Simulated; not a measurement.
ZrSiS:

```
CELL_PARAMETERS angstrom
3.54400 0.00000 0.00000
0.00000 3.54400 0.00000
0.00000 0.00000 8.05500
ATOMIC_POSITIONS crystal
Zr 0.50000 0.00000 0.72750
Zr 0.00000 0.50000 0.27250
S 0.50000 0.00000 0.37800
S 0.00000 0.50000 0.62200
Si 0.50000 0.50000 0.00000
Si 0.00000 0.00000 0.00000
```

Base run:

- Program: an electronic-structure code
- Functional: PBE
- Potentials or basis: built-in PAW
- Cutoff: 420 eV (not typed: the program's choice for these potentials)
- k mesh: 8 × 8 × 4
- Occupations: gaussian, width 0.05 eV
- Spin: no spin polarisation

Its results: band gap on the k mesh none (metal or under the smearing width); pressure 1.9 GPa; largest force 0.335 eV/Å.

Question: The run is repeated on the same cell with these changes: functional from PBE to PBEsol. What comes out?

Answer: Band gap on the k mesh none (metal or under the smearing width); pressure -2.4 GPa; largest force 0.264 eV/Å.

PBEsol binds more tightly than PBE, so the same cell stands under less pressure.

Caveats: the PAW data sets come from PBE, with cores solved anew for the run's functional, which leaves a small shift of forces and pressure (some runs).

Wall-clock times with 6 atoms in the input: PBEsol single point, 2 s; PBE single point, 2.5 s. They ran on 2 threads of Intel Xeon 6975P-C (Granite Rapids). The times give a sense of scale, and aren't a controlled comparison. The hosts were shared with other jobs. The program was a development build.
